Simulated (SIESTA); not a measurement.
# AlAs under changes of volume

One of the cells (23.128 Å³/atom); the others are scaled copies at fixed shape and fractional positions:

```xyz
2
Lattice="0.0000 2.8491 2.8491 2.8491 0.0000 2.8491 2.8491 2.8491 0.0000" Properties=species:S:1:pos:R:3 pbc="T T T"
As    4.2737    4.2737    4.2737
Al    0.0000    0.0000    0.0000
```

| Quantity | Value |
| --- | --- |
| Program | SIESTA 5.4.2 |
| Functional | PBE |
| Potentials or basis | PseudoDojo 0.4 standard (PBE files) |
| Basis | DZP (energy shift 0.003 Ry; two zetas on semicore shells) |
| Grid cutoff | 500 Ry |
| Energy shift | 0.003 Ry |
| k mesh | 8 × 8 × 8 |
| Occupations | fermi-dirac, width 0.05 eV |
| Spin | no spin polarisation |

```tsv
volume (Å³/atom)	energy over the lowest point (meV/atom)	pressure (GPa)	gap on the mesh (eV)
21.314	63.70	9.3	1.48
21.768	40.53	7.1	1.51
22.221	?	?	?
23.128	3.28	1.9	1.60
23.582	0.00	0.5	1.63
24.035	0.66	-0.9	1.65
```

Question: What does the run at 22.221 Å³/atom give?

Answer: Energy over the lowest point 23.12 meV/atom; pressure 5.2 GPa; gap on the mesh 1.54 eV.

Worked out: A Birch-Murnaghan fit of order 3 (a polynomial in V^(-2/3)) to the other rows has its minimum at 23.73 Å³/atom with B0 = V·E''(V) = 70 GPa and B' = 3.8. It gives 23.10 meV/atom at 22.221 Å³/atom, against the run's 23.12, and -dE/dV = 5.2 GPa, against 5.2. A straight line through the other rows of the gap, of slope 1.44 eV per unit of ln V, gives 1.54 eV, against the run's 1.54.

Energies are extrapolated to zero smearing.

Caveats: the basis of atomic orbitals isn't converged, which shifts pressures, moduli and gaps.

A mesh can miss the band edges. Spin-orbit coupling on As is left out.

Run times: 6 timed runs behind this (PBE single point; inputs of 2 atoms) took 2.2 to 3 min of wall time each (median 2.5 min), on one thread of Intel Xeon at 2.5 GHz (Skylake/Cascade Lake). Launch command: `siesta < AlAs.fdf > AlAs.out 2>&1`. The hosts were shared with other jobs.
